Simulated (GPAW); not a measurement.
# CdSe (F-43m) in GPAW: a series of runs

The runs below take CdSe through relaxation of cell and atoms, with PBEsol+D4, RPBE+D3(BJ), RPBE+D4.

All numbers are computed with GPAW 26.7.0; they aren't measurements. Logs are shortened: lines on timing, memory, paths and dates and some standing lists are left out, and cuts for length are marked. The log counts tension as positive stress, the text compression.

## 1. The structure

It takes space group F-43m (No. 216, cubic). The conventional cell has a = 6.141 Å, b = 6.141 Å, c = 6.141 Å, α = 90.00°, β = 90.00°, γ = 90.00°. Cd (site symmetry -43m) has 4 Se at 2.66 Å as nearest neighbours. Around Se (site symmetry -43m) lie 4 Cd at 2.66 Å.

Measurements of this composition are mostly on another form, of space group No. 186.

## 2. Relaxation of cell and atoms, PBEsol+D4

Contents of run.py:

```python
from ase import Atoms
from ase.calculators.mixing import SumCalculator
from ase.filters import FrechetCellFilter
from ase.io import write
from ase.optimize import BFGS
from dftd4.ase import DFTD4
from gpaw import GPAW, PW, setup_paths

setup_paths.insert(0, '.')

atoms = Atoms(['Cd', 'Se'],
              cell=[[0.0, 3.0702711986, 3.0702711986],
                    [3.0702711986, 0.0, 3.0702711986],
                    [3.0702711986, 3.0702711986, 0.0]],
              scaled_positions=[[0.0, 0.0, 0.0],
                                [0.25, 0.25, 0.25]],
              pbc=True)

calc = GPAW(mode=PW(600),
            xc='PBEsol',
            kpts={'size': (8, 8, 8), 'gamma': True},
            occupations={'name': 'fermi-dirac', 'width': 0.05},
            nbands=18,
            convergence={'density': 1e-05, 'forces': 0.0001},
            maxiter=150,
            txt='gpaw.txt')
atoms.calc = SumCalculator([calc, DFTD4(method='pbesol')])
opt = BFGS(FrechetCellFilter(atoms), trajectory='relax.traj', logfile='-')
done = opt.run(fmax=0.05, steps=100)
calc.write('gs.gpw')
write('result.traj', atoms)
print('Converged:', done)
print('Cell:', atoms.cell.cellpar().round(4))
print('Volume:', round(atoms.get_volume(), 4))
print(atoms.get_scaled_positions().round(5))
```

Potentials or basis: PAW data sets generated in the run's folder for this functional, pw.

On the command line:

```bash
gpaw-setup -f PBEsol Cd Se
OMP_NUM_THREADS=1 python run.py
```

gpaw.txt:

```text
__  _  _
 | _ |_)|_||  |
 |__||  | ||/\| - 26.7.0

Input parameters:
  mode=PW(ecut=600.0),
  convergence={'density': 1e-05, 'forces': 0.0001},
  kpts=MonkhorstPack(size=(8, 8, 8), gamma=True),
  maxiter=150,
  nbands=18,
  occupations=Occupations(name='fermi-dirac', width=0.05),
  xc=XC(name='PBEsol')

Diagonalizing LCAO Hamiltonian
Converting LCAO to pw mode

            Se

       Cd

Atoms  # Å, Bohr magnetons
|   | symbol |        x |        y |        z |    initial magnetic moments |
|---|--------|----------|----------|----------|-----------------------------|
| 0 |     Cd | 0.000000 | 0.000000 | 0.000000 | ( 0.0000,  0.0000,  0.0000) |
| 1 |     Se | 1.535136 | 1.535136 | 1.535136 | ( 0.0000,  0.0000,  0.0000) |

Unit cell  # Å
| periodic |        x |        y |        z |  lengths |    angles |
|----------|----------|----------|----------|----------|-----------|
|      yes | 0.000000 | 3.070271 | 3.070271 | 4.342019 | 60.000000 |
|      yes | 3.070271 | 0.000000 | 3.070271 | 4.342019 | 60.000000 |
|      yes | 3.070271 | 3.070271 | 0.000000 | 4.342019 | 60.000000 |

Number of symmetries: 24
Symmetry operations  # r_c * U_cc + t_c -> r_c
|    | kind |            matrix            |
|----|------|------------------------------|
|  0 |  E   |  1, 0, 0,  0, 1, 0,  0, 0, 1 |
|  1 |  σ   |  1, 0, 0,  0, 0, 1,  0, 1, 0 |
|  2 |  σ   |  1, 0,-1,  0, 1,-1,  0, 0,-1 |
|  3 |  C3  |  1, 0,-1,  0, 0,-1,  0, 1,-1 |
|  4 |  C3  |  1,-1, 0,  0,-1, 1,  0,-1, 0 |
|  5 |  σ   |  1,-1, 0,  0,-1, 0,  0,-1, 1 |
|  6 |  σ   |  0, 1, 0,  1, 0, 0,  0, 0, 1 |
|  7 |  C3  |  0, 1, 0,  0, 0, 1,  1, 0, 0 |
|  8 |  C2  |  0, 1,-1,  1, 0,-1,  0, 0,-1 |
|  9 |  S4  |  0, 1,-1,  0, 0,-1,  1, 0,-1 |
| 10 |  C3  |  0, 0, 1,  1, 0, 0,  0, 1, 0 |
| 11 |  σ   |  0, 0, 1,  0, 1, 0,  1, 0, 0 |
| 12 |  S4  |  0, 0,-1,  1, 0,-1,  0, 1,-1 |
| 13 |  C3  |  0, 0,-1,  0, 1,-1,  1, 0,-1 |
| 14 |  S4  |  0,-1, 1,  1,-1, 0,  0,-1, 0 |
| 15 |  C2  |  0,-1, 1,  0,-1, 0,  1,-1, 0 |
| 16 |  C3  |  0,-1, 0,  1,-1, 0,  0,-1, 1 |
| 17 |  S4  |  0,-1, 0,  0,-1, 1,  1,-1, 0 |
| 18 |  S4  | -1, 1, 0, -1, 0, 1, -1, 0, 0 |
| 19 |  C3  | -1, 1, 0, -1, 0, 0, -1, 0, 1 |
| 20 |  C3  | -1, 0, 1, -1, 1, 0, -1, 0, 0 |
| 21 |  S4  | -1, 0, 1, -1, 0, 0, -1, 1, 0 |
| 22 |  σ   | -1, 0, 0, -1, 1, 0, -1, 0, 1 |
| 23 |  C2  | -1, 0, 0, -1, 0, 1, -1, 1, 0 |

BZ-sampling:
  Number of BZ points: 512
  Number of IBZ points: 29

  Monkhorst-Pack size: [8, 8, 8]
  Monkhorst-Pack shift: [0.0625, 0.0625, 0.0625]

K-points  # in reciprocal-cell coordinates
|     |                                coordinates |     weight |
|-----|--------------------------------------------|------------|
|   0 | (  0.00000000,   0.00000000,   0.00000000) | 0.00195312 |
|   1 | (  0.12500000,   0.12500000,   0.00000000) | 0.01171875 |
|   2 | (  0.12500000,   0.12500000,   0.12500000) | 0.01562500 |
|   3 | (  0.25000000,   0.12500000,   0.12500000) | 0.02343750 |
|   4 | (  0.25000000,   0.25000000,   0.00000000) | 0.01171875 |
|   5 | (  0.25000000,   0.25000000,   0.12500000) | 0.04687500 |
|   6 | (  0.25000000,   0.25000000,   0.25000000) | 0.01562500 |
|   7 | (  0.37500000,   0.25000000,  -0.37500000) | 0.04687500 |
|   8 | (  0.37500000,   0.25000000,   0.12500000) | 0.04687500 |
|   9 | (  0.37500000,   0.25000000,   0.25000000) | 0.04687500 |
| ... |                                            |            |
|  28 | (  0.50000000,   0.50000000,   0.50000000) | 0.00781250 |
[... 142 lines left out ...]
Fermi level: 3.453
Eigenvalues  # (at kpt = [0.000, 0.000, 0.000])
| band index |      eig [eV] | occ [0-2] |
|------------|---------------|-----------|
|          0 |        -9.266 |     2.000 |
|          1 |        -4.576 |     2.000 |
|          2 |        -4.576 |     2.000 |
|          3 |        -4.576 |     2.000 |
|          4 |        -4.221 |     2.000 |
|          5 |        -4.221 |     2.000 |
[... 10 lines left out ...]
|         16 |        15.074 |     0.000 |
|         17 |        15.074 |     0.000 |

Gap: 0.421 eV
Transition (v -> c):
  (s=0, k=0, n=8, [0.00, 0.00, 0.00]) -> (s=0, k=0, n=9, [0.00, 0.00, 0.00])
No difference between direct/indirect transitions

Stress tensor  # eV/Ang^3
|         x |         y |        z |
|-----------|-----------|----------|
|  0.009893 | -0.000000 | 0.000000 |
| -0.000000 |  0.009893 | 0.000000 |
|  0.000000 |  0.000000 | 0.009893 |

Forces  # eV/Ang
|        x |        y |        z |
|----------|----------|----------|
|  0.00000 | -0.00000 | -0.00000 |  # Cd   0
| -0.00000 | -0.00000 |  0.00000 |  # Se   1

Diagonalizing LCAO Hamiltonian
Converting LCAO to pw mode

            Se

       Cd

Atoms  # Å, Bohr magnetons
|   | symbol |        x |        y |        z |    initial magnetic moments |
|---|--------|----------|----------|----------|-----------------------------|
| 0 |     Cd | 0.000000 | 0.000000 | 0.000000 | ( 0.0000,  0.0000,  0.0000) |
[... 30 lines left out ...]
|   0 | (  0.00000000,   0.00000000,   0.00000000) | 0.00195312 |
|   1 | (  0.12500000,   0.00000000,  -0.12500000) | 0.01171875 |
|   2 | (  0.12500000,   0.00000000,   0.00000000) | 0.01171875 |
|   3 | (  0.12500000,   0.12500000,  -0.12500000) | 0.01171875 |
|   4 | (  0.12500000,   0.12500000,   0.00000000) | 0.01171875 |
|   5 | (  0.12500000,   0.12500000,   0.12500000) | 0.00390625 |
|   6 | (  0.25000000,  -0.12500000,  -0.12500000) | 0.01171875 |
|   7 | (  0.25000000,   0.00000000,  -0.25000000) | 0.01171875 |
|   8 | (  0.25000000,   0.00000000,  -0.12500000) | 0.02343750 |
|   9 | (  0.25000000,   0.00000000,   0.00000000) | 0.01171875 |
| ... |                                            |            |
|  64 | (  0.50000000,   0.50000000,   0.50000000) | 0.00195312 |

Plane wave coefficients: 1926
Cutoff: 600.0 eV

Spin-components: 1 (collinear spins)
Bands:           18
Projectors:      11
Spin-degeneracy: 2
Datatype:        complex128

Parallelization:
  kpt:    1
  domain: 1
  band:   1

Density:
  Valence electrons: 18.0
  Components: 1
  Grid points: [25 25 25]
  Charge: 0.0  # |e|
[... 122 lines left out ...]
Fermi level: 3.565
Eigenvalues  # (at kpt = [0.000, 0.000, 0.000])
| band index |      eig [eV] | occ [0-2] |
|------------|---------------|-----------|
|          0 |        -9.218 |     2.000 |
|          1 |        -4.505 |     2.000 |
|          2 |        -4.505 |     2.000 |
|          3 |        -4.505 |     2.000 |
|          4 |        -4.140 |     2.000 |
|          5 |        -4.140 |     2.000 |
[... 10 lines left out ...]
|         16 |        15.196 |     0.000 |
|         17 |        15.196 |     0.000 |

Gap: 0.440 eV
Transition (v -> c):
  (s=0, k=0, n=8, [0.00, 0.00, 0.00]) -> (s=0, k=0, n=9, [0.00, 0.00, 0.00])
No difference between direct/indirect transitions

Stress tensor  # eV/Ang^3
|         x |         y |         z |
|-----------|-----------|-----------|
|  0.007021 | -0.000000 | -0.000000 |
| -0.000000 |  0.007021 | -0.000000 |
| -0.000000 | -0.000000 |  0.007021 |

Forces  # eV/Ang
|        x |        y |        z |
|----------|----------|----------|
| -0.00000 | -0.00000 | -0.00000 |  # Cd   0
|  0.00000 |  0.00000 |  0.00000 |  # Se   1

Interpolating wave functions to new cell

            Se

       Cd

Atoms  # Å, Bohr magnetons
|   | symbol |         x |         y |         z |    initial magnetic moments |
|---|--------|-----------|-----------|-----------|-----------------------------|
| 0 |     Cd | -0.000000 | -0.000000 | -0.000000 | ( 0.0000,  0.0000,  0.0000) |
| 1 |     Se |  1.507216 |  1.507216 |  1.507216 | ( 0.0000,  0.0000,  0.0000) |

Unit cell  # Å
| periodic |        x |        y |        z |  lengths |    angles |
|----------|----------|----------|----------|----------|-----------|
|      yes | 0.000001 | 3.014432 | 3.014432 | 4.263050 | 59.999978 |
|      yes | 3.014432 | 0.000001 | 3.014432 | 4.263050 | 59.999978 |
|      yes | 3.014432 | 3.014432 | 0.000001 | 4.263050 | 59.999978 |

Number of symmetries: 6
Symmetry operations  # r_c * U_cc + t_c -> r_c
|   | kind |            matrix            |
|---|------|------------------------------|
| 0 |  E   |  1, 0, 0,  0, 1, 0,  0, 0, 1 |
| 1 |  σ   |  1, 0, 0,  0, 0, 1,  0, 1, 0 |
| 2 |  σ   |  0, 1, 0,  1, 0, 0,  0, 0, 1 |
| 3 |  C3  |  0, 1, 0,  0, 0, 1,  1, 0, 0 |
| 4 |  C3  |  0, 0, 1,  1, 0, 0,  0, 1, 0 |
| 5 |  σ   |  0, 0, 1,  0, 1, 0,  1, 0, 0 |

BZ-sampling:
  Number of BZ points: 512
  Number of IBZ points: 65

  Monkhorst-Pack size: [8, 8, 8]
  Monkhorst-Pack shift: [0.0625, 0.0625, 0.0625]

K-points  # in reciprocal-cell coordinates
|     |                                coordinates |     weight |
|-----|--------------------------------------------|------------|
|   0 | (  0.00000000,   0.00000000,   0.00000000) | 0.00195312 |
|   1 | (  0.12500000,   0.00000000,  -0.12500000) | 0.01171875 |
|   2 | (  0.12500000,   0.00000000,   0.00000000) | 0.01171875 |
|   3 | (  0.12500000,   0.12500000,  -0.12500000) | 0.01171875 |
|   4 | (  0.12500000,   0.12500000,   0.00000000) | 0.01171875 |
|   5 | (  0.12500000,   0.12500000,   0.12500000) | 0.00390625 |
|   6 | (  0.25000000,  -0.12500000,  -0.12500000) | 0.01171875 |
|   7 | (  0.25000000,   0.00000000,  -0.25000000) | 0.01171875 |
|   8 | (  0.25000000,   0.00000000,  -0.12500000) | 0.02343750 |
|   9 | (  0.25000000,   0.00000000,   0.00000000) | 0.01171875 |
| ... |                                            |            |
|  64 | (  0.50000000,   0.50000000,   0.50000000) | 0.00195312 |

Plane wave coefficients: 1850
Cutoff: 600.0 eV

Spin-components: 1 (collinear spins)
Bands:           18
Projectors:      11
Spin-degeneracy: 2
Datatype:        complex128

Parallelization:
  kpt:    1
  domain: 1
  band:   1

Density:
  Valence electrons: 18.0
  Components: 1
  Grid points: [25 25 25]
  Charge: 0.0  # |e|
[... 122 lines left out ...]
Fermi level: 4.089
Eigenvalues  # (at kpt = [0.000, 0.000, 0.000])
| band index |      eig [eV] | occ [0-2] |
|------------|---------------|-----------|
|          0 |        -8.993 |     2.000 |
|          1 |        -4.182 |     2.000 |
|          2 |        -4.182 |     2.000 |
|          3 |        -4.182 |     2.000 |
|          4 |        -3.768 |     2.000 |
|          5 |        -3.768 |     2.000 |
[... 10 lines left out ...]
|         16 |        15.760 |     0.000 |
|         17 |        15.760 |     0.000 |

Gap: 0.526 eV
Transition (v -> c):
  (s=0, k=0, n=8, [0.00, 0.00, 0.00]) -> (s=0, k=0, n=9, [0.00, 0.00, 0.00])
No difference between direct/indirect transitions

Stress tensor  # eV/Ang^3
|         x |         y |         z |
|-----------|-----------|-----------|
| -0.007873 | -0.000000 | -0.000000 |
| -0.000000 | -0.007873 | -0.000000 |
| -0.000000 | -0.000000 | -0.007873 |

Forces  # eV/Ang
|        x |        y |        z |
|----------|----------|----------|
|  0.00000 |  0.00000 |  0.00000 |  # Cd   0
| -0.00000 | -0.00000 | -0.00000 |  # Se   1

# Writing to gs.gpw (mode='')
```

Wall time 93 s (1 thread of Arm Neoverse V1, shared host); peak memory 0.26 GiB.

What came out:

```
Free energy                            : -6.7665 eV
Relaxed volume                         : 27.39 Å³/atom
Relaxed cell                           : a = 4.263 Å, b = 4.263 Å, c = 4.263 Å, α = 60.00°, β = 60.00°, γ = 60.00°
Space group after relaxing (to 0.05 Å) : F-43m (No. 216)
Energy gained by relaxing              : 12.2 meV/atom
Ionic steps                            : 3
Pressure after relaxing                : 0.2 GPa
Band gap on the k mesh                 : 0.53 eV, direct
Dispersion energy per atom             : -0.197 eV
```

Step by step:
```csv
step,energy change (eV),largest force (eV/Å),pressure (GPa),volume (Å³)
1,0.0000,0.0000,-2.57,57.88
2,-0.0083,0.0000,-2.13,57.31
3,-0.0244,0.0000,0.18,54.78
```

Final structure:
```
Cd Se
1.0
     0.00000    3.01443    3.01443
     3.01443    0.00000    3.01443
     3.01443    3.01443    0.00000
Cd Se
1 1
Direct
  0.00000 0.00000 0.00000
  0.25000 0.25000 0.25000
```

Levels at points of the mesh, in eV from the valence-band top:
```csv
k point,band 7,band 8,band 9,band 10,band 11,band 12
"(0.00, 0.00, 0.00)",0.00,0.00,0.00,0.53,5.83,5.83
"(0.50, 0.00, 0.00)",-4.62,-0.81,-0.81,2.31,6.36,6.36
"(0.50, 0.50, 0.00)",-4.25,-1.98,-1.98,2.95,3.70,9.07
"(0.50, 0.50, 0.50)",-4.62,-0.81,-0.81,2.31,6.36,6.36
```

Caveat: the real-space grid changes only in steps as the cell moves.

## 3. Relaxation of cell and atoms, RPBE+D3(BJ), target pressure -1 GPa, at which the enthalpy is minimised

Edit run.py of step 2 so:

```diff
@@ -4,7 +4,6 @@
 from ase.io import write
-from ase.optimize import BFGS
-from dftd4.ase import DFTD4
-from gpaw import GPAW, PW, setup_paths
-
-setup_paths.insert(0, '.')
+from ase.optimize import FIRE
+from ase.units import GPa
+from dftd3.ase import DFTD3
+from gpaw import GPAW, PW
 
@@ -19,3 +18,3 @@
 calc = GPAW(mode=PW(600),
-            xc='PBEsol',
+            xc='RPBE',
             kpts={'size': (8, 8, 8), 'gamma': True},
@@ -26,5 +25,5 @@
             txt='gpaw.txt')
-atoms.calc = SumCalculator([calc, DFTD4(method='pbesol')])
-opt = BFGS(FrechetCellFilter(atoms), trajectory='relax.traj', logfile='-')
-done = opt.run(fmax=0.05, steps=100)
+atoms.calc = SumCalculator([calc, DFTD3(method='rpbe', damping='d3bj')])
+opt = FIRE(FrechetCellFilter(atoms, scalar_pressure=-1 * GPa), trajectory='relax.traj', logfile='-')
+done = opt.run(fmax=0.05, steps=40)
 calc.write('gs.gpw')
```

Potentials or basis: the program's PAW data sets (release 1.2.1) made for this functional, pw.

On the command line:

```bash
OMP_NUM_THREADS=1 python run.py
```

Wall time 2.1 min (1 thread of Arm Neoverse V1, shared host); peak memory 0.28 GiB.

It converged, with:

```yaml
Free_energy: -7.6188 eV
Relaxed_volume: 26.47 Å³/atom
Relaxed_cell: a = 4.215 Å, b = 4.215 Å, c = 4.215 Å, α = 60.00°, β = 60.00°, γ = 60.00°
Space_group_after_relaxing_to_0.05_Å: F-43m (No. 216)
Energy_change_on_relaxing_the_enthalpy_is_what_falls: -47.7 meV/atom
Ionic_steps: 9
Pressure_after_relaxing: -0.7 GPa
Band_gap_on_the_k_mesh: 0.90 eV, direct
Dispersion_energy_per_atom: -1.378 eV
```

The path:
```
step  energy change (eV)  largest force (eV/Å)  pressure (GPa)  volume (Å³)
   1              0.0000                0.0000           -5.09        57.88
   2             -0.0193                0.0000           -4.65        57.25
   3             -0.0503                0.0000           -3.75        56.07
   4             -0.0800                0.0000           -2.38        54.51
   5             -0.0960                0.0000           -0.61        52.82
   6             -0.0959                0.0000           -0.63        52.83
   7             -0.0958                0.0000           -0.66        52.86
   8             -0.0957                0.0000           -0.70        52.89
   9             -0.0955                0.0000           -0.75        52.94
```

Final structure:
```yaml
crystal:
  lattice:
    - [0.00000, 2.98022, 2.98022]
    - [2.98022, 0.00000, 2.98022]
    - [2.98022, 2.98022, 0.00000]
  atoms:
    - { symbol: Cd, position: [0.00000, 0.00000, 0.00000] }
    - { symbol: Se, position: [0.25000, 0.25000, 0.25000] }
```

Levels at points of the mesh, in eV from the valence-band top:
| k point | band 6 | band 7 | band 8 | band 9 | band 10 | band 11 | band 12 | band 13 |
| --- | --- | --- | --- | --- | --- | --- | --- | --- |
| (0.00, 0.00, 0.00) | -7.68 | 0.00 | 0.00 | 0.00 | 0.90 | 5.98 | 5.98 | 5.98 |
| (0.50, 0.50, 0.00) | -7.25 | -4.33 | -2.07 | -2.07 | 3.19 | 3.91 | 9.57 | 10.67 |
| (0.50, 0.50, 0.50) | -7.32 | -4.72 | -0.84 | -0.84 | 2.59 | 6.52 | 6.52 | 7.76 |

Caveat: the real-space grid changes only in steps as the cell moves. As with any semilocal functional, this RPBE gap is likely too small.

## 4. Relaxation of cell and atoms, RPBE+D4

Contents of run.py:

```python
from ase.calculators.mixing import SumCalculator
from ase.filters import FrechetCellFilter
from ase.io import read, write
from ase.optimize import BFGS
from dftd4.ase import DFTD4
from gpaw import GPAW, PW

atoms = read('CdSe.xyz')

calc = GPAW(mode=PW(600),
            xc='RPBE',
            kpts={'size': (8, 8, 8), 'gamma': True},
            occupations={'name': 'fermi-dirac', 'width': 0.05},
            nbands=18,
            convergence={'density': 1e-05, 'forces': 0.0001},
            maxiter=150,
            txt='gpaw.txt')
atoms.calc = SumCalculator([calc, DFTD4(method='rpbe')])
opt = BFGS(FrechetCellFilter(atoms), trajectory='relax.traj', logfile='-')
done = opt.run(fmax=0.05, steps=40)
calc.write('gs.gpw')
write('result.traj', atoms)
print('Converged:', done)
print('Cell:', atoms.cell.cellpar().round(4))
print('Volume:', round(atoms.get_volume(), 4))
print(atoms.get_scaled_positions().round(5))
```

Contents of CdSe.xyz:

```xyz
2
Lattice="0.0000000000 3.0702711986 3.0702711986 3.0702711986 0.0000000000 3.0702711986 3.0702711986 3.0702711986 0.0000000000" Properties=species:S:1:pos:R:3 pbc="T T T"
Cd     0.0000000000      0.0000000000      0.0000000000
Se     1.5351355993      1.5351355993      1.5351355993
```

On the command line:

```bash
OMP_NUM_THREADS=1 python run.py
```

Wall time 91 s (1 thread of Arm Neoverse V1, shared host); peak memory 0.27 GiB.

It converged, with:

- Free energy: -6.1887 eV
- Relaxed volume: 28.43 Å³/atom
- Relaxed cell: a = 4.316 Å, b = 4.316 Å, c = 4.316 Å, α = 60.00°, β = 60.00°, γ = 60.00°
- Space group after relaxing (to 0.05 Å): F-43m (No. 216)
- Energy gained by relaxing: 1.2 meV/atom
- Ionic steps: 3
- Pressure after relaxing: 0.0 GPa
- Band gap on the k mesh: 0.76 eV, direct
- Dispersion energy per atom: -0.587 eV

The path:
| step | energy change (eV) | largest force (eV/Å) | pressure (GPa) | volume (Å³) |
| --- | --- | --- | --- | --- |
| 1 | 0.0000 | 0.0000 | -0.81 | 57.88 |
| 2 | -0.0008 | 0.0000 | -0.67 | 57.70 |
| 3 | -0.0025 | 0.0000 | 0.02 | 56.87 |

Final structure:
```cif
data_structure
_symmetry_space_group_name_H-M 'P 1'
_symmetry_Int_Tables_number 1
_cell_length_a 4.3165
_cell_length_b 4.3165
_cell_length_c 4.3165
_cell_angle_alpha 60.000
_cell_angle_beta 60.000
_cell_angle_gamma 60.000
_cell_volume 56.87
loop_
_atom_site_label
_atom_site_type_symbol
_atom_site_fract_x
_atom_site_fract_y
_atom_site_fract_z
_atom_site_occupancy
Cd1 Cd 0.00000 0.00000 0.00000 1
Se1 Se 0.25000 0.25000 0.25000 1
```

Levels at points of the mesh, in eV from the valence-band top:
```tsv
k point	band 6	band 7	band 8	band 9	band 10	band 11	band 12	band 13
(0.00, 0.00, 0.00)	-7.50	0.00	0.00	0.00	0.76	5.99	5.99	5.99
(0.50, 0.00, 0.00)	-7.20	-4.28	-0.73	-0.73	2.51	6.52	6.52	7.58
(0.50, 0.50, 0.00)	-7.14	-3.99	-1.81	-1.81	3.34	3.86	9.24	10.25
(0.50, 0.50, 0.50)	-7.20	-4.28	-0.73	-0.73	2.51	6.52	6.52	7.58
```

Caveat: the real-space grid changes only in steps as the cell moves. Expect the measured gap to be larger: semilocal functionals such as RPBE lack the derivative discontinuity.

## 5. Overview

```tsv
level	potentials or basis	cell	optimizer	max steps	target pressure	gap on the mesh (eV)	pressure (GPa)	relaxed volume (Å³/atom)
PBEsol+D4	PAW data sets generated in the run's folder for this functional, pw	relaxed	BFGS	100	-	0.53	0.2	27.39
RPBE+D3(BJ)	the program's PAW data sets (release 1.2.1) made for this functional, pw	relaxed to -1 GPa	FIRE	40	-1 GPa	0.90	-0.7	-
RPBE+D4	the program's PAW data sets (release 1.2.1) made for this functional, pw	relaxed	BFGS	40	-	0.76	0.0	28.43
```

Alike in all rows: task relaxation of cell and atoms; no spin polarisation; k mesh 8 × 8 × 8; cutoff (eV) 600; smearing fermi-dirac 0.05 eV.

Caveats: the real-space grid changes only in steps as the cell moves.

Total energies depend on the potentials used, so only differences within one code and one set of settings carry meaning.
